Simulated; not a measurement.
Crystal: LuNiC2.

```
Lu Ni C
1.0
     3.44770    0.00000    0.00000
     0.00000    2.22836    2.95700
     0.00000   -2.22836    2.95700
Lu Ni C
1 1 2
Direct
  0.00000 0.99823 0.99823
  0.50000 0.38891 0.38891
  0.50000 0.54479 0.85307
  0.50000 0.85307 0.54479
```

The cell is a database's computed one.

- Program: an electronic-structure code
- Task: relaxation of cell and atoms
- Functional: BLYP
- Dispersion: D4
- Potentials or basis: built-in PAW
- Cutoff: 420 eV (not typed: the program's choice for these potentials)
- k mesh: 8 × 8 × 8
- Occupations: fermi-dirac, width 0.05 eV
- Spin: collinear spin, ferromagnetic start
- Starting moments: [0.0, 1.0, 0.0, 0.0] μB

At the start: volume 11.36 Å³/atom.

How do energy, volume and symmetry change on relaxing?

It ends after 9 steps and the volume is 11.57 Å³/atom (+1.9 %); space group Amm2 (No. 38, to 0.05 Å); moment 0.00 μB per cell.

Step by step:
```tsv
step	energy change (eV)	largest force (eV/Å)	volume (Å³)
1	0.0000	0.2248	45.44
2	-0.0073	0.1834	46.22
3	-0.0109	0.0965	46.25
4	-0.0113	0.0476	46.27
5	-0.0114	0.0155	46.27
6	-0.0114	0.0020	46.27
7	-0.0131	0.0020	46.27
8	-0.0131	0.0020	46.28
9	-0.0131	0.0021	46.28
```

Final structure:
```
Lu Ni C
1.0
     3.45420    0.00000    0.00000
     0.00000    2.24025    2.99059
     0.00000   -2.24025    2.99059
Lu Ni C
1 1 2
Direct
  0.00000 0.99987 0.99987
  0.50000 0.38749 0.38749
  0.50000 0.54626 0.85138
  0.50000 0.85138 0.54626
```

Caveat: the plane-wave basis is chosen anew once the cell has moved, so the energies of steps on either side of that aren't comparable; the pressure holds a Pulay correction of +0.3 GPa for the finite cutoff; pairwise dispersion overbinds metals, which lowers pressure and volume; the PAW data sets come from PBE, with cores solved anew for the run's functional, which leaves a small shift of forces and pressure; the starting moments weren't kept.

Timing: the BLYP+D4 cell relaxation behind this (4 atoms in its input) took 97 s of wall time on 2 threads of Intel Xeon 6975P-C (Granite Rapids), with a peak memory of 0.62 GiB. The command was `dft run input.yaml --threads 2 --pin off --max-ram 5632MiB --backend cpu --events-out ev --progress --plain --runs-dir out`. The host was shared with other jobs. The program was a development build.
